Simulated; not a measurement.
Relaxed bulk Si2W:

Space group I4/mmm (No. 139). a = 3.229 Å, b = 3.229 Å, c = 7.867 Å, α = 90.00°, β = 90.00°, γ = 90.00°
```tsv
atom	site	symmetry	x	y	z
Si	4e	4mm	0.0000	0.0000	0.3346
W	2a	4/mmm	0.0000	0.0000	0.0000
```

Miller indices refer to the conventional cell of I4/mmm (No. 139), a = 3.229 Å, b = 3.229 Å, c = 7.867 Å, α = 90.00°, β = 90.00°, γ = 90.00°.

The (001) slab of 7 planes, 7.9 Å thick with 15 Å of vacuum as cut; outer planes W (top) and W (bottom).

Method: DFT PBE, scalar-relativistic, plane waves, PAW. Settings: cutoff 420 eV, Γ-centred mesh 11×11×1 on the computed 7-atom cell, Gaussian smearing of 0.10 eV; no spin polarisation. The cell repeats along c with a dipole correction in the vacuum.

The slab isn't stoichiometric (Si4W3), so its surface energy depends on the chemical potentials; it is given with the excess atoms taken from the element's standard state, a limit at which the compound may itself be unstable, so the figure can be too low.

Results for the relaxed slab:

```
Surface energy with the excess atoms taken from the elements : 4.00 J/m²
Work function                                                : 4.34 eV
```

Relaxation lowers the energy by 0.216 J/m² a face; the largest move is 0.095 Å.

```csv
plane (bottom to top),atoms,"spacing to next, bulk (Å)",relaxed (Å),change (%)
1,W,1.301,1.134,-12.9
2,Si,1.331,1.372,+3.1
3,Si,1.301,1.333,+2.4
4,W,1.301,1.333,+2.4
5,Si,1.331,1.372,+3.1
6,Si,1.301,1.134,-12.9
7,W,,,
```

Spin-orbit coupling is left out, which matters for the bands of heavy elements.

Run times: 6 of the runs behind this needed 1.4 to 73 s of wall time each (median 19 s), on one thread of various Intel Xeon processors (where recorded). Among them: PBE single point (2 runs, 3 to 7 atoms), 18 to 21 s each; PBE cell relaxation (3 atoms), 65 s; PBE relaxation (7 atoms), 73 s. Each time covers all that its run computed. Some hosts were shared with other jobs. The program was a development build.
